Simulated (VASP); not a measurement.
# CdO (Fm-3m) in VASP: phonons with r2SCAN

Aim: the phonons of CdO with r2SCAN.

Program: VASP 6.6.1. These are calculated values, not measurements. Logs are shortened: lines on timing, memory, paths and dates and some standing lists are left out, and cuts for length are marked.

### Step 1. The cell of the first run

Symmetry: Fm-3m, No. 225, cubic system. Conventional cell: a = 4.706 Å, b = 4.706 Å, c = 4.706 Å, α = 90.00°, β = 90.00°, γ = 90.00°. Cd (site symmetry m-3m) has 6 O at 2.35 Å within 3.1 Å. O (site symmetry m-3m) has 6 Cd at 2.35 Å within 3.1 Å.

### Step 2. Phonons, r2SCAN

File INCAR:

```
SYSTEM = CdO
  ALGO = Normal
  EDIFF = 1E-8
  ENCUT = 520
  IBRION = 6
  ISIF = 2
  ISMEAR = 1
  LASPH = .TRUE.
  LCHARG = .FALSE.
  LMIXTAU = .TRUE.
  LREAL = .FALSE.
  LWAVE = .FALSE.
  METAGGA = R2SCAN
  NBANDS = 16
  NELM = 100
  NFREE = 2
  NSW = 1
  POTIM = 0.015
  PREC = Accurate
  SIGMA = 0.2
```

File KPOINTS:

```
k-points
0
G
  18 18 18
  0 0 0
```

File POSCAR:

```
CdO
1.0
    0.0000000000      2.3528655424      2.3528655424
    2.3528655424      0.0000000000      2.3528655424
    2.3528655424      2.3528655424      0.0000000000
Cd O
1 1
Direct
    0.0000000000      0.0000000000      0.0000000000
    0.5000000000      0.5000000000      0.5000000000
```

Potentials or basis: VASP PAW PBE potentials, release 64 (Cd, O).

Command:

```bash
$ cat potpaw_PBE.64/Cd/POTCAR potpaw_PBE.64/O/POTCAR > POTCAR
$ mpirun -np 1 vasp_std > vasp.out
```

OUTCAR:

```text
SYSTEM = CdO
   EDIFF = 1E-8
   ENCUT = 520
   IBRION = 6
   ISIF = 2
   ISMEAR = 1
   LASPH = .TRUE.
   LREAL = .FALSE.
   METAGGA = R2SCAN
   NELM = 100
   NFREE = 2
   NSW = 1
   POTIM = 0.015
   PREC = Accurate

 ion  position               nearest neighbor table
   1  0.000  0.000  0.000-   2 2.35   2 2.35   2 2.35   2 2.35   2 2.35   2 2.35
   2  0.500  0.500  0.500-   1 2.35   1 2.35   1 2.35   1 2.35   1 2.35   1 2.35

  LATTYP: Found a face centered cubic cell.
 ALAT       =     4.7057310848

  Lattice vectors:

 A1 = (   0.0000000000,   2.3528655424,   2.3528655424)
 A2 = (   2.3528655424,   0.0000000000,   2.3528655424)
 A3 = (   2.3528655424,   2.3528655424,   0.0000000000)

Analysis of symmetry for initial positions (statically):
=====================================================================
 Subroutine PRICEL returns:
 Original cell was already a primitive cell.

 Routine SETGRP: Setting up the symmetry group for a
 face centered cubic supercell.

 Subroutine GETGRP returns: Found 48 space group operations
 (whereof 48 operations were pure point group operations)
 out of a pool of 48 trial point group operations.

The static configuration has the point symmetry O_h .

Analysis of symmetry for dynamics (positions and initial velocities):
=====================================================================
 Subroutine PRICEL returns:
 Original cell was already a primitive cell.

 Routine SETGRP: Setting up the symmetry group for a
 face centered cubic supercell.

 Subroutine GETGRP returns: Found 48 space group operations
 (whereof 48 operations were pure point group operations)
 out of a pool of 48 trial point group operations.

The dynamic configuration has the point symmetry O_h .

 Subroutine INISYM returns: Found 48 space group operations
 (whereof 48 operations are pure point group operations),
 and found     1 'primitive' translations

----------------------------------------------------------------------------------------

                                     Primitive cell

  volume of cell :      26.0508

  direct lattice vectors                    reciprocal lattice vectors
     0.000000000  2.352865542  2.352865542    -0.212506831  0.212506831  0.212506831
     2.352865542  0.000000000  2.352865542     0.212506831 -0.212506831  0.212506831
     2.352865542  2.352865542  0.000000000     0.212506831  0.212506831 -0.212506831

  length of vectors
     3.327454361  3.327454361  3.327454361     0.368072628  0.368072628  0.368072628

  position of ions in fractional coordinates (direct lattice)
     0.000000000  0.000000000  0.000000000
     0.500000000  0.500000000  0.500000000

  ion indices of the primitive-cell ions
   primitive index   ion index
                 1           1
                 2           2

----------------------------------------------------------------------------------------

 KPOINTS: k-points

Automatic generation of k-mesh.
 Grid dimensions read from file:
 generate k-points for:   18   18   18

 Generating k-lattice:

  Cartesian coordinates                     Fractional coordinates (reciprocal lattice)
    -0.011805935  0.011805935  0.011805935     0.055555556  0.000000000  0.000000000
     0.011805935 -0.011805935  0.011805935     0.000000000  0.055555556  0.000000000
     0.011805935  0.011805935 -0.011805935     0.000000000  0.000000000  0.055555556

[... 54 lines left out ...]
   ENCUT  =  520.0 eV  38.22 Ry    6.18 a.u.   6.19  6.19  6.19*2*pi/ulx,y,z
   NELM   =    100;   NELMIN=  2; NELMDL= -5     # of ELM steps
   EDIFF  = 0.1E-07   stopping-criterion for ELM
   LREAL  =      F    real-space projection
   EDIFFG = 0.1E-06   stopping-criterion for IOM
   NSW    =     61    number of steps for IOM
   IBRION =      6    ionic relax: 0-MD 1-quasi-New 2-CG
   NFREE  =      2    steps in history (QN), initial steepest desc. (CG)
   ISIF   =      2    stress and relaxation
   ISYM   =      2    0-nonsym 1-usesym 2-fastsym
   POTIM  = 0.0150    time-step for ionic-motion
   TEBEG  =    0.0;   TEEND  =   0.0 temperature during run
   PSTRESS=    0.0 pullay stress
   NELECT =      18.0000    total number of electrons
   NUPDOWN=      -1.0000    fix difference up-down
   EMIN   =  10.00;   EMAX   =-10.00  energy-range for DOS
   EFERMI =   0.00;   METHOD = LEGACY
   ISMEAR =     1;   SIGMA  =   0.20  broadening in eV -4-tet -1-fermi 0-gaus
   EFERMI_NEDOS =   21; number of points for ismear=-14 and -15
   IALGO  =     38    algorithm
   IMIX   =      4    mixing-type and parameters
     AMIX     =   0.40;   BMIX     =  1.00
     AMIX_MAG =   1.60;   BMIX_MAG =  1.00
  volume/ion in A,a.u.               =      13.03        87.90
  Fermi-wavevector in a.u.,A,eV,Ry     =   1.447300  2.735000 28.499814  2.094677
  Thomas-Fermi vector in A             =   2.565271
   LORBIT       =      0    0 simple, 1 ext, 2 COOP (PROOUT), +10 PAW based schemes
   METAGGA = R2SCAN    functional components
   LHFCALC =     F    Hartree Fock is set to
   AEXX    =    0.0000 exact exchange contribution
   IVDW    =     0    specifies the selected vdW correction
   LEPSILON=     F    determine dielectric tensor
   LRPA    =     F    only Hartree local field effects (RPA)
 finite differences with symmetry
 non-spin polarized calculation
 Methfessel and Paxton  Order N= 1 SIGMA  =   0.20
  energy-cutoff  :      520.00
  volume of cell :       26.05
 maximum number of plane-waves:       725
 NGX is ok and might be reduce to    28
   NGX = 13   NGY = 13   NGZ = 13

--------------------------------------- Ionic step        1  -------------------------------------------

 number of electron      18.0000002 magnetization

 Free energy of the ion-electron system (eV)
  ---------------------------------------------------
  ext. energy  EPLUGINS =         0.00000000
  ---------------------------------------------------
  free energy    TOTEN  =       -28.55704009 eV

  energy without entropy =      -28.56013416  energy(sigma->0) =      -28.55807144

------------------------ aborting loop because EDIFF is reached ----------------------------------------

  FORCE on cell =-STRESS in cart. coord.  units (eV):
  Direction    XX          YY          ZZ          XY          YZ          ZX
  --------------------------------------------------------------------------------------
  -------------------------------------------------------------------------------------
  Total        0.2918888      0.2918888      0.2918888     -0.0000000     -0.0000000      0.0000000
  in kB       17.9517452     17.9517452     17.9517452     -0.0000000     -0.0000000      0.0000000
  external PRESSURE =      17.9517452 kB  Pullay stress =       0.0000000 kB
[... 131 lines left out ...]
--------------------------------------- Ionic step        5  -------------------------------------------

 number of electron      18.0000002 magnetization

 Free energy of the ion-electron system (eV)
  ---------------------------------------------------
  ext. energy  EPLUGINS =         0.00000000
  ---------------------------------------------------
  free energy    TOTEN  =       -28.55658581 eV

  energy without entropy =      -28.55968139  energy(sigma->0) =      -28.55761767

 E-fermi :   1.7291     XC(G=0): -12.3032

 val. band max:        1.6781191229   @ k =   0.5000   0.0000   0.0000
 cond. band min:       1.7416744021   @ k =   0.0000   0.0000   0.0000
 fundamental gap:      0.0635552792
 Fermi energy:         1.7290877371

 k-point     1 :       0.0000    0.0000    0.0000
  band No.  band energies     occupation
      1     -16.5941      2.00000
      2      -5.1866      2.00000
      3      -5.1866      2.00000
      4      -5.1863      2.00000
      5      -4.8731      2.00000
      6      -4.8719      2.00000
[... 433 lines left out ...]
      3      -5.4161      2.00000
      4      -5.3507      2.00000
      5      -4.9560      2.00000
      6      -4.8282      2.00000
[... 8 lines left out ...]
     15      21.0860      0.00000
     16      22.8252      0.00000

 [... further k-points ...]

------------------------ aborting loop because EDIFF is reached ----------------------------------------

  FORCE on cell =-STRESS in cart. coord.  units (eV):
  Direction    XX          YY          ZZ          XY          YZ          ZX
  --------------------------------------------------------------------------------------
  -------------------------------------------------------------------------------------
  Total        0.2999394      0.2915085      0.2915085      0.0000000      0.0000000      0.0000000
  in kB       18.4468760     17.9283590     17.9283590      0.0000000      0.0000000      0.0000000
  external PRESSURE =      18.1011980 kB  Pullay stress =       0.0000000 kB
[... 17 lines left out ...]
  FREE ENERGIE OF THE ION-ELECTRON SYSTEM (eV)
  ---------------------------------------------------
  free  energy   TOTEN  =       -28.5565858145 eV

  energy  without entropy=      -28.5596813937  energy(sigma->0) =      -28.55761767

 INTERNAL STRAIN TENSORS FROM DISPLACED ATOMS
 ============================================

 INTERNAL STRAIN TENSOR FOR ION    1 for displacements in x,y,z  (eV/Angst):
          X           Y           Z          XY          YZ          ZX
  --------------------------------------------------------------------------------
  x     0.00000     0.00000     0.00000     0.00000     0.00000     0.00000
  y     0.00000     0.00000     0.00000     0.00000     0.00000     0.00000
  z     0.00000     0.00000     0.00000     0.00000     0.00000     0.00000

 INTERNAL STRAIN TENSOR FOR ION    2 for displacements in x,y,z  (eV/Angst):
          X           Y           Z          XY          YZ          ZX
  --------------------------------------------------------------------------------
  x     0.00000     0.00000     0.00000     0.00000     0.00000     0.00000
  y     0.00000     0.00000     0.00000     0.00000     0.00000     0.00000
  z     0.00000     0.00000     0.00000     0.00000     0.00000     0.00000

 Eigenvectors and eigenvalues of the dynamical matrix
 ----------------------------------------------------

   1 f  =    8.380582 THz    52.656747 2PiTHz  279.546111 cm-1    34.659285 meV
             X         Y         Z           dx          dy          dz
      0.000000  0.000000  0.000000    -0.304544   -0.179175    0.000000
      2.352866  2.352866  2.352866     0.806298    0.474377    0.000000
[... 21 lines left out ...]
   6 f/i=    0.003181 THz     0.019989 2PiTHz    0.106117 cm-1     0.013157 meV
             X         Y         Z           dx          dy          dz
      0.000000  0.000000  0.000000    -0.795092    0.490575    0.048105
      2.352866  2.352866  2.352866    -0.300312    0.185293    0.018170

 ELASTIC MODULI CONTR FROM IONIC RELAXATION (kBar)
 Direction    XX          YY          ZZ          XY          YZ          ZX
 --------------------------------------------------------------------------------
 XX           0.0000      0.0000      0.0000      0.0000      0.0000      0.0000
 YY           0.0000      0.0000      0.0000      0.0000      0.0000      0.0000
 ZZ           0.0000      0.0000      0.0000      0.0000      0.0000      0.0000
 XY           0.0000      0.0000      0.0000      0.0000      0.0000      0.0000
 YZ           0.0000      0.0000      0.0000      0.0000      0.0000      0.0000
 ZX           0.0000      0.0000      0.0000      0.0000      0.0000      0.0000
 --------------------------------------------------------------------------------
```

Wall time 85 min (1 thread of Intel Xeon 8259CL, shared host); peak memory 0.45 GiB.

What came out:

```yaml
Highest_phonon_frequency_at_Γ_LO-TO_splitting_left_out: 280 cm⁻¹
```

Phonon frequencies in cm⁻¹ (negative: imaginary):
```csv
q point,frequencies
"(0.000, 0.000, 0.000)",0 0 0 280 280 280
```

Caveat: the cell stands under pressure or tension, which shifts response properties; the PAW data sets were made with another functional, which shifts forces and pressure a little.
